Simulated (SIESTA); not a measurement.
The system is MnPd.

```
Pd Mn
1.0
     3.11013    0.00000    0.00000
     0.00000    3.11013    0.00000
     0.00000    0.00000    3.11013
Pd Mn
1 1
Cartesian
  1.5551 1.5551 1.5551
  0.0000 0.0000 0.0000
```

The cell comes from a database or a generator and needn't be the stable form of this composition.

Alike in all runs: program SIESTA 5.4.2; functional PBE; potentials or basis PseudoDojo 0.4 standard (PBE files); basis DZP (energy shift 0.003 Ry; two zetas on semicore shells); grid cutoff 800 Ry; energy shift 0.003 Ry; k mesh 9 × 9 × 9; occupations fermi-dirac, width 0.05 eV.

Starts and where they ended:

| start | free energy over the lowest (meV/atom) | net moment (μB) | site or absolute moments (μB) | gap |
| --- | --- | --- | --- | --- |
| collinear spin, ferromagnetic start of up to 4 μB; fixed moment 5 | 15.2 | 5.00 | Pd +0.45; Mn +4.55 | - |
| collinear spin, ferromagnetic start of up to 4 μB; fixed moment 2 | 576.5 | 2.00 | Pd -0.29; Mn +2.29 | - |
| collinear spin, ferromagnetic start of up to 4 μB; fixed moment 0 | 867.5 | 0.00 | Pd -0.11; Mn +0.11 | - |
| collinear spin, ferromagnetic start of up to 4 μB; fixed moment 4 | 0.0 | 4.00 | Pd -0.03; Mn +4.03 | - |
| collinear spin, ferromagnetic start of up to 4 μB; fixed moment 3 | 284.1 | 3.00 | Pd -0.28; Mn +3.28 | - |
| collinear spin, ferromagnetic start of up to 4 μB; fixed moment 1 | 783.7 | 1.00 | Pd -0.09; Mn +1.09 | - |

All polarised runs hold their moment fixed, so the table maps the energy against it. A still lower state may exist.

Caveats: the basis of atomic orbitals isn't converged, which shifts pressures, moduli and gaps; the total moment is fixed, so each spin has its own Fermi level; the moment is held away from its start (some runs).

Timing: 6 timed runs behind this (PBE single point; inputs of 2 atoms) took 5.1 to 9 min of wall time each (median 5.3 min), on one thread of AMD EPYC 7R43 (Zen 3). The hosts were shared, so the times are rough.
